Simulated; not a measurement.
Relaxing Na3CrF6

Level of theory: DFT PBE, scalar-relativistic, plane waves, PAW. Cutoff 420 eV, Γ-centred k mesh, Gaussian smearing, collinear spin, first started from parallel moments.

A relaxed cell is given with its space group left out.

```xyz
10
Lattice="0.0000 4.1021 4.1021 4.1021 0.0000 4.1021 4.1021 4.1021 0.0000" Properties=species:S:1:pos:R:3 pbc="T T T"
Na    2.0510    2.0510    2.0510
Na    6.1531    6.1531    6.1531
Na    4.1021    4.1021    4.1021
Cr    0.0000    0.0000    0.0000
F     4.1021    4.1021    1.9131
F     6.2911    4.1021    4.1021
F     4.1021    4.1021    6.2911
F     4.1021    1.9131    4.1021
F     4.1021    6.2911    4.1021
F     1.9131    4.1021    4.1021
```

Energies over the elements count from the elements' standard structures at the same level (F₂ as a molecule), with no empirical corrections.

Q: What space group does it have?

A: Fm-3m (No. 225). Conventional cell: a = 8.204 Å. Around Na on Wyckoff site c (2 atoms of the primitive cell) lie 12 F at 2.90 Å; Na on Wyckoff site b (1 atom of the primitive cell) has 6 F at 2.19 Å; Cr has 6 F at 1.91 Å; around F lie 1 Cr at 1.91 Å and 1 Na at 2.19 Å.

Q: How far does it lie from the elements in energy?

A: -2.699 eV/atom.

Q: Is it a metal?

A: No, the gap on the 6×6×6 mesh is 2.42 eV.

Q: What net moment does it keep?

A: 0.30 μB per atom, with site moments up to 2.35 μB.

The final run used a 6×6×6 mesh on its 10-atom cell and 0.02 eV smearing.

Cost: 2 runs of about 0.97 core-minutes in all, on Arm Neoverse V2 (shared hosts).